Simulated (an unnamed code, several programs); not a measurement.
MgSe (F-43m) from a database structure, relaxed with PBE in the unnamed code (plane waves, PAW): it is cubic, F-43m (No. 216); conventional cell a = 5.995 Å, 26.94 Å³ an atom. Mg has 4 Se at 2.60 Å; Se has 4 Mg at 2.60 Å. The cell was then scaled with its shape and fractional coordinates held. Calculated for a static, non-magnetic cell.

```
V (Å³/atom)  E (meV/atom)
     25.319         15.17
     26.935          0.00
     27.743          3.21
     28.551         12.28
```

(1) Pass a cubic E = c₀ + c₁u + c₂u² + c₃u³, with u = V − 27.137 Å³, through these points.

(2) Where is the minimum, and what bulk modulus follows?

(3) Predict the energy and the pressure at the withheld volume, 26.127 Å³.

Answers

(1) c₀ = 0.20, c₁ = +2.017, c₂ = 5.064, c₃ = -0.3167 (meV and Å³).

(2) dE/du = 0 at u = -0.196, so V₀ = 26.94 Å³. B = V₀ d²E/dV² = 26.94 × (2c₂ + 6c₃u) = 26.94 × 10.499 = 283 meV/Å³, and 1 meV/Å³ is 0.16022 GPa: 45 GPa. A third-order Birch-Murnaghan fit to all five points gives 26.94 Å³ and 45 GPa.

(3) With u = -1.010: E ≈ 3.65 meV and P = −dE/dV ≈ +1.47 GPa. The run gives 3.61 meV and, from its stress, +1.46 GPa.

Time and hardware: 5 of the runs behind this (PBE single point; inputs of 2 atoms) took 0.83 to 0.88 s of wall time each (median 0.84 s), on 2 threads of Arm Neoverse V1. The hosts were shared with other jobs. The unnamed code was a development build.
